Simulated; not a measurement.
Crystal: EuNi2As2.

```
Eu As Ni
1.0
    -2.04372    2.04372    5.06339
     2.04372   -2.04372    5.06339
     2.04372    2.04372   -5.06339
Eu As Ni
1 2 2
Direct
  0.00000 0.00000 0.00000
  0.36460 0.36460 0.00000
  0.63540 0.63540 0.00000
  0.25000 0.75000 0.50000
  0.75000 0.25000 0.50000
```

The cell is a database's computed one.

| Quantity | Value |
| --- | --- |
| Program | unnamed code |
| Task | relaxation of cell and atoms |
| Functional | RPBE |
| Dispersion | D4 |
| Potentials or basis | built-in PAW |
| Cutoff | 420 eV (not typed: the program's choice for these potentials) |
| k mesh | 9 × 9 × 9 |
| Occupations | fermi-dirac, width 0.05 eV |
| Spin | collinear spin, ferromagnetic start |
| Starting moments | [7.0, 0.0, 0.0, 1.0, 1.0] μB |

At the start: volume 16.92 Å³/atom.

Task: How do energy, volume and symmetry change on relaxing?

Result: It ends after 6 steps and the volume is 16.49 Å³/atom (-2.5 %); space group I4/mmm (No. 139, to 0.05 Å); moment 6.78 μB per cell.

The path:
```tsv
step	energy change (eV)	largest force (eV/Å)	volume (Å³)
1	0.0000	0.3939	84.59
2	-0.0274	0.0907	82.62
3	-0.0282	0.0044	82.33
4	-0.0282	0.0145	82.50
5	-0.0282	0.0001	82.46
6	-0.0273	0.0001	82.46
```

Final structure:
```
Eu As Ni
1.0
    -2.02805    2.02805    5.01193
     2.02805   -2.02805    5.01193
     2.02805    2.02805   -5.01193
Eu As Ni
1 2 2
Direct
  0.00000 0.00000 0.00000
  0.36938 0.36938 0.00000
  0.63062 0.63062 0.00000
  0.25000 0.75000 0.50000
  0.75000 0.25000 0.50000
```

Caveat: the plane-wave basis is chosen anew once the cell has moved, so the energies of steps on either side of that aren't comparable; without U or exact exchange the f levels are misplaced, which can close gaps and shift moments and volumes; the PAW data sets come from PBE, with cores solved anew for the run's functional, which leaves a small shift of forces and pressure.

Run time: the RPBE+D4 cell relaxation behind this (5 atoms in its input) needed 1.8 min on 2 threads of Intel Xeon Platinum 8375C (Ice Lake), with a peak memory of 0.85 GiB. Command: `dft run input.yaml --threads 2 --pin off --max-ram 5632MiB --backend cpu --events-out ev --progress --plain --runs-dir out`. The host was shared, and the program was a development build.
